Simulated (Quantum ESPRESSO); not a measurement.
**TlBr under changes of volume**

One of the cells (31.522 Å³/atom); the others are scaled copies at fixed shape and fractional positions:

```
CELL_PARAMETERS angstrom
3.98000 0.00000 0.00000
0.00000 3.98000 0.00000
0.00000 0.00000 3.98000
ATOMIC_POSITIONS crystal
Tl 0.00000 0.00000 0.00000
Br 0.50000 0.50000 0.50000
```

- Program: Quantum ESPRESSO 7.5
- Functional: rev-vdW-DF2
- Potentials or basis: PseudoDojo 0.4.1 SR PBE standard
- Cutoff: 844 eV
- Density cutoff: 3374 eV
- k mesh: 7 × 7 × 7
- Occupations: fermi-dirac, width 0.05 eV
- Spin: no spin polarisation

```tsv
volume (Å³/atom)	energy over the lowest point (meV/atom)	pressure (GPa)	gap on the mesh (eV)
29.631	?	?	?
30.262	4.49	1.1	2.23
30.892	1.16	0.6	2.26
31.522	0.00	0.0	2.28
32.153	0.75	-0.4	2.31
32.783	3.19	-0.8	2.33
33.414	7.13	-1.2	2.35
```

Problem. What does the run at 29.631 Å³/atom give?

Solution. Energy over the lowest point 10.26 meV/atom; pressure 1.8 GPa; gap on the mesh 2.20 eV.

Worked out: A Birch-Murnaghan fit of order 3 (a polynomial in V^(-2/3)) to the other rows has its minimum at 31.58 Å³/atom with B0 = V·E''(V) = 24 GPa and B' = 5.2. It gives 10.28 meV/atom at 29.631 Å³/atom, against the run's 10.26, and -dE/dV = 1.8 GPa, against 1.8. A straight line through the other rows of the gap, of slope 1.21 eV per unit of ln V (its deformation potential), extrapolates to 2.21 eV, against the run's 2.20.

Energies are extrapolated to zero smearing.

Caveats: the potentials were made for another functional, which shifts forces and pressure; spin-orbit coupling is left out, which as a rule narrows the gap of such compounds by several tenths of an eV; an odd mesh through Γ misses points on the zone boundary, where band edges often lie.

Timing: 7 timed runs behind this (rev-vdW-DF2 single point; inputs of 2 atoms) needed 69 to 71 s of wall time each (median 70 s), on one thread of Arm Neoverse V2. Launch command: `OMP_NUM_THREADS=1 pw.x -in pw.in > pw.out`. The hosts were shared with other jobs.
